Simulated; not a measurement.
The system is FeCu.

```
Cu Fe
1.0
     1.43827   -1.98793    0.00000
     1.43827    1.98793    0.00000
     0.00000    0.00000    4.13814
Cu Fe
1 1
Direct
  0.50000 0.50000 0.50000
  0.00000 0.00000 0.00000
```

The cell comes from a database or a generator and needn't be the stable form of this composition.

Base run:

- Program: an electronic-structure code
- Functional: LDA
- Potentials or basis: built-in PAW
- Cutoff: 420 eV (not typed: the program's choice for these potentials)
- k mesh: 8 × 8 × 5
- Occupations: fermi-dirac, width 0.05 eV
- Spin: collinear spin, ferromagnetic start
- Starting moments: [0.6, 3.0] μB

Its results: band gap on the k mesh none (metal or under the smearing width); pressure -14.2 GPa; net moment 2.54 μB per cell; site moments Cu +0.08; Fe +2.46 μB.

The run is repeated on the same cell with these changes: functional from LDA to PBE. What comes out?

Band gap on the k mesh none (metal or under the smearing width); pressure 1.4 GPa; net moment 2.59 μB per cell; site moments Cu +0.09; Fe +2.54 μB.

PBE binds less tightly than LDA, so the same cell stands under more pressure.

Caveats: the PAW data sets come from PBE, with cores solved anew for the run's functional, which leaves a small shift of forces and pressure (some runs).

Wall times with 2 atoms in the input: PBE band structure, 5.8 s; LDA band structure, 6.7 s. They ran on 2 threads of Arm Neoverse V2. Launch command: `dft run input.yaml --threads 2 --pin off --max-ram 5632MiB --backend cpu --events-out ev --progress --plain --runs-dir out`. This isn't a like-for-like benchmark. The hosts were shared, and the program was a development build.
